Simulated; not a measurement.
Structures of Al3Ni2: which is lowest?

Plane-wave DFT with scalar-relativistic PAW potentials, cutoff 420 eV, Γ-centred meshes chosen by cell and gap, Gaussian smearing with energies taken to zero width. Every cell was relaxed (cell and atoms) in a run of its own, within the symmetry of its start. Functional: PBE.

Relaxed structures (starts from databases or built by putting these elements on another compound's sites):
A. P4/mbm, 10 atoms in the computed cell, a = 6.732 Å, c = 2.937 Å; sites (symmetry × multiplicity) Al 4/m.. × 2 + m.2m × 4, Ni m.2m × 4; start: built
B. P-3m1, 5 atoms in the computed cell, a = 4.043 Å, c = 4.905 Å; sites (symmetry × multiplicity) Al -3m. × 1 + 3m. × 2, Ni 3m. × 2; start: database
C. R-3m, 5 atoms in the computed cell, a = 2.774 Å, c = 30.070 Å; sites (symmetry × multiplicity) Al -3m × 3 + 3m × 6, Ni 3m × 6; start: built

Problem. Rank them by energy. Could pressure change the order?

Solution.
```tsv
structure	group	E − E(lowest) (meV/atom)	V (Å³/atom)	gap on mesh (eV)
B	P-3m1	0.0	13.89	0.00
A	P4/mbm	157	13.31	0.00
C	R-3m	265	13.36	0.00
```

B is lowest, 157 meV/atom under A. A is denser by 0.58 Å³/atom, so pressure favours it: ΔE/ΔV, with ΔE in eV and 1 eV/Å³ = 160.2 GPa, gives about 44 GPa for equal enthalpy if both cells were rigid; at such pressures compression changes ΔV much, so this is a scale only. Other structures may lie lower than all of these, and vibrations aren't counted.

Spin polarisation was left out, and a magnetic state may lie lower.

Timing: 3 timed runs behind this (PBE cell relaxation; inputs of 5 to 10 atoms) took 69 s to 11 min of wall time each, on one thread of Arm Neoverse V1 (where recorded). Launch command: `dft run input.yaml --threads 1 --pin off --max-ram 2560MiB --backend cpu --events-out ev --progress --plain --runs-dir out`. Some hosts were shared, and the program was a development build.
